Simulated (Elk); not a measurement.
Pr: levels along high-symmetry lines

```xyz
1
Lattice="-2.1945 2.1945 1.8859 2.1945 -2.1945 1.8859 2.1945 2.1945 -1.8859" Properties=species:S:1:pos:R:3 pbc="T T T"
Pr    0.0000    0.0000    0.0000
```

Structure from Materials Project entry mp-568938 (possibly hypothetical), not relaxed further.

Where the f shell is localised, expect the real compound to differ from this run without U.

Runs of this kind can end on a higher state of the open shell or of the magnetic order, so this needn't be the ground state of the method.

No spin–orbit coupling, which matters for the heavy atoms here.

The calculation used DFT, PBE, all-electron APW+lo, Dirac cores, scalar-relativistic bands in Elk 11.2.3 with local patches.

The runs use a Γ-centred 11×11×11 k mesh, Fermi–Dirac smearing of 0.0272 eV, R·Kmax = 8 on the mean sphere radius, lmax = 10, spin-polarised from start moments Pr up, ending with a cell moment of 2.99 μB; no run of a second program bears this one out, and levels, gaps and moments can depend on Elk's basis and start.

Points in fractions of the reciprocal vectors of this cell: Γ (0, 0, 0), X (0, 0, 0.5), M (-0.5, 0.5, 0.5), Z (0.435, 0.435, -0.435), Z0 (-0.435, 0.565, 0.435), P (0.25, 0.25, 0.25). The path joins them by straight lines in the order Γ–X–M–Γ–Z–Z0–M–X–P; legs that retrace an earlier one aren't tabulated. Energies are in eV from the Fermi level.

Task: Metal or insulator at this level of theory?

Result: No gap opens: metallic or semimetallic.

Task: Tabulate bands 4 to 11 of the spin-up channel, counted from the lowest band of the run, along the path.

Result: 
| k (1/Å) | point | band 4 | band 5 | band 6 | band 7 | band 8 | band 9 | band 10 | band 11 |
| --- | --- | --- | --- | --- | --- | --- | --- | --- | --- |
| 0.00 | Γ | -17.57 | -3.90 | -0.44 | -0.40 | 0.10 | 0.13 | 0.14 | 0.50 |
| 0.16 |  | -17.58 | -3.74 | -0.46 | -0.41 | 0.09 | 0.12 | 0.13 | 0.56 |
| 0.31 |  | -17.62 | -3.31 | -0.49 | -0.43 | 0.04 | 0.13 | 0.14 | 0.48 |
| 0.47 |  | -17.65 | -2.75 | -0.50 | -0.44 | 0.00 | 0.14 | 0.16 | 0.40 |
| 0.62 |  | -17.64 | -2.30 | -0.45 | -0.38 | -0.05 | 0.16 | 0.22 | 0.34 |
| 0.78 |  | -17.63 | -2.11 | -0.46 | -0.22 | -0.06 | 0.18 | 0.28 | 0.31 |
| 0.93 |  | -17.62 | -2.07 | -0.46 | -0.16 | -0.05 | 0.19 | 0.28 | 0.33 |
| 1.01 | X | -17.62 | -2.07 | -0.46 | -0.16 | -0.04 | 0.21 | 0.28 | 0.34 |
| 1.10 |  | -17.64 | -2.03 | -0.46 | -0.16 | -0.04 | 0.21 | 0.28 | 0.34 |
| 1.27 |  | -17.76 | -1.76 | -0.49 | -0.25 | -0.05 | 0.20 | 0.24 | 0.36 |
| 1.43 |  | -17.93 | -1.47 | -0.60 | -0.45 | -0.07 | 0.18 | 0.21 | 0.36 |
| 1.60 |  | -18.00 | -1.49 | -1.20 | -0.30 | -0.09 | 0.15 | 0.17 | 0.18 |
| 1.77 |  | -18.06 | -1.72 | -1.68 | -0.19 | -0.12 | 0.12 | 0.12 | 0.15 |
| 1.94 |  | -18.10 | -2.00 | -1.81 | -0.16 | -0.12 | 0.09 | 0.10 | 0.13 |
| 2.02 | M | -18.10 | -2.04 | -1.83 | -0.16 | -0.12 | 0.09 | 0.10 | 0.13 |
| 2.11 |  | -18.10 | -2.00 | -1.81 | -0.16 | -0.12 | 0.09 | 0.11 | 0.13 |
| 2.28 |  | -18.06 | -1.75 | -1.65 | -0.18 | -0.13 | 0.09 | 0.13 | 0.16 |
| 2.45 |  | -18.00 | -1.46 | -1.30 | -0.23 | -0.14 | 0.09 | 0.16 | 0.25 |
| 2.61 |  | -17.91 | -1.25 | -1.04 | -0.29 | -0.16 | 0.08 | 0.20 | 0.34 |
| 2.78 |  | -17.81 | -1.66 | -0.79 | -0.37 | -0.09 | 0.07 | 0.25 | 0.28 |
| 2.95 |  | -17.72 | -2.43 | -0.60 | -0.43 | -0.01 | 0.07 | 0.19 | 0.36 |
| 3.12 |  | -17.64 | -3.18 | -0.48 | -0.46 | 0.06 | 0.07 | 0.14 | 0.46 |
| 3.29 |  | -17.59 | -3.71 | -0.46 | -0.42 | 0.10 | 0.11 | 0.13 | 0.56 |
| 3.46 | Γ | -17.57 | -3.90 | -0.44 | -0.40 | 0.10 | 0.13 | 0.14 | 0.50 |
| 3.62 |  | -17.64 | -3.72 | -0.45 | -0.41 | 0.09 | 0.12 | 0.13 | 0.35 |
| 3.78 |  | -17.73 | -3.23 | -0.45 | -0.41 | 0.05 | 0.10 | 0.11 | 0.23 |
| 3.94 |  | -17.81 | -2.52 | -0.43 | -0.40 | -0.05 | 0.06 | 0.08 | 0.15 |
| 4.10 |  | -17.91 | -1.71 | -0.38 | -0.36 | -0.20 | 0.03 | 0.05 | 0.11 |
| 4.26 |  | -18.02 | -0.94 | -0.46 | -0.29 | -0.28 | -0.02 | 0.02 | 0.08 |
| 4.42 |  | -18.15 | -0.84 | -0.40 | -0.17 | -0.17 | -0.04 | 0.01 | 0.08 |
| 4.58 |  | -18.28 | -1.26 | -0.39 | -0.13 | -0.12 | -0.01 | 0.02 | 0.09 |
| 4.74 |  | -18.27 | -1.64 | -0.91 | -0.13 | -0.11 | 0.05 | 0.07 | 0.10 |
| 4.90 | Z | -18.17 | -1.90 | -1.49 | -0.15 | -0.12 | 0.08 | 0.09 | 0.12 |
| 5.07 |  | -18.20 | -1.68 | -1.09 | -0.15 | -0.11 | 0.06 | 0.08 | 0.12 |
| 5.23 |  | -18.13 | -1.35 | -0.64 | -0.17 | -0.10 | 0.03 | 0.10 | 0.13 |
| 5.40 |  | -17.99 | -1.29 | -0.39 | -0.24 | -0.07 | 0.00 | 0.11 | 0.29 |
| 5.56 |  | -17.85 | -1.65 | -0.40 | -0.21 | -0.07 | -0.04 | 0.09 | 0.31 |
| 5.72 |  | -17.77 | -1.98 | -0.63 | -0.13 | -0.08 | -0.06 | 0.06 | 0.30 |
| 5.89 |  | -17.75 | -2.06 | -0.69 | -0.11 | -0.08 | -0.06 | 0.06 | 0.30 |
| 6.05 |  | -17.80 | -1.84 | -0.53 | -0.16 | -0.08 | -0.05 | 0.08 | 0.31 |
| 6.22 |  | -17.92 | -1.45 | -0.30 | -0.29 | -0.07 | -0.02 | 0.10 | 0.31 |
| 6.38 |  | -18.06 | -1.26 | -0.49 | -0.20 | -0.08 | 0.02 | 0.11 | 0.20 |
| 6.55 |  | -18.18 | -1.51 | -0.85 | -0.16 | -0.11 | 0.05 | 0.08 | 0.12 |
| 6.71 |  | -18.20 | -1.81 | -1.30 | -0.15 | -0.11 | 0.07 | 0.09 | 0.12 |
| 6.79 | Z0 | -18.17 | -1.90 | -1.49 | -0.15 | -0.12 | 0.08 | 0.09 | 0.12 |
| 6.86 |  | -18.13 | -1.98 | -1.67 | -0.15 | -0.12 | 0.09 | 0.10 | 0.12 |
| 7.01 | M | -18.10 | -2.04 | -1.83 | -0.16 | -0.12 | 0.09 | 0.10 | 0.13 |
| 8.02 | X | -17.62 | -2.07 | -0.46 | -0.16 | -0.04 | 0.21 | 0.28 | 0.34 |
| 8.11 |  | -17.63 | -2.02 | -0.47 | -0.16 | -0.04 | 0.20 | 0.28 | 0.34 |
| 8.27 |  | -17.68 | -1.60 | -0.51 | -0.13 | -0.04 | 0.20 | 0.28 | 0.33 |
| 8.44 |  | -17.77 | -0.89 | -0.57 | -0.10 | -0.02 | 0.17 | 0.27 | 0.32 |
| 8.60 |  | -17.91 | -0.59 | -0.14 | -0.08 | 0.00 | 0.13 | 0.28 | 0.30 |
| 8.77 |  | -18.08 | -0.50 | -0.25 | 0.03 | 0.08 | 0.15 | 0.17 | 0.21 |
| 8.85 | P | -18.17 | -0.40 | -0.38 | 0.05 | 0.05 | 0.15 | 0.18 | 0.19 |

Run time: the Elk run behind this needed 2.8 min (wall time) on one thread (processor not recorded). The command was `OMP_NUM_THREADS=1 elk`.
